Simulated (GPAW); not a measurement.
Crystal: AgBr.

```
CELL_PARAMETERS angstrom
0.00000 2.87015 2.87015
2.87015 0.00000 2.87015
2.87015 2.87015 0.00000
ATOMIC_POSITIONS crystal
Ag 0.00000 0.00000 0.00000
Br 0.50000 0.50000 0.50000
```

```yaml
Program: GPAW 26.7.0
Task: relaxation of cell and atoms
Functional: LDA
Potentials_or_basis: the program's PAW data sets (release 1.2.1) made for this functional
Cutoff: 600 eV
Basis: pw
k_mesh: 8 × 8 × 8
Occupations: fermi-dirac, width 0.05 eV
Spin: no spin polarisation
```

At the start: pressure -4.0 GPa; volume 23.64 Å³/atom.

Q: How do energy, volume and symmetry change on relaxing?

A: Over 4 steps the energy falls by 23.7 meV/atom and the volume is 21.90 Å³/atom (-7.4 %); space group Fm-3m (No. 225, to 0.05 Å).

The path:
```
step  energy change (eV)  largest force (eV/Å)  pressure (GPa)  volume (Å³)
   1              0.0000                0.0000           -3.99        47.29
   2             -0.0137                0.0000           -3.46        46.69
   3             -0.0465                0.0000            0.61        43.34
   4             -0.0474                0.0000           -0.07        43.80
```

Final structure:
```cif
data_structure
_symmetry_space_group_name_H-M 'P 1'
_symmetry_Int_Tables_number 1
_cell_length_a 3.9566
_cell_length_b 3.9566
_cell_length_c 3.9566
_cell_angle_alpha 60.000
_cell_angle_beta 60.000
_cell_angle_gamma 60.000
_cell_volume 43.80
loop_
_atom_site_label
_atom_site_type_symbol
_atom_site_fract_x
_atom_site_fract_y
_atom_site_fract_z
_atom_site_occupancy
Ag1 Ag 0.00000 0.00000 0.00000 1
Br1 Br 0.50000 0.50000 0.50000 1
```

Caveat: the real-space grid changes only in steps as the cell moves.

Timing: the LDA cell relaxation behind this (2 atoms in its input) took 75 s (wall time) on one thread of Arm Neoverse V1. The host was shared, so the time is rough.
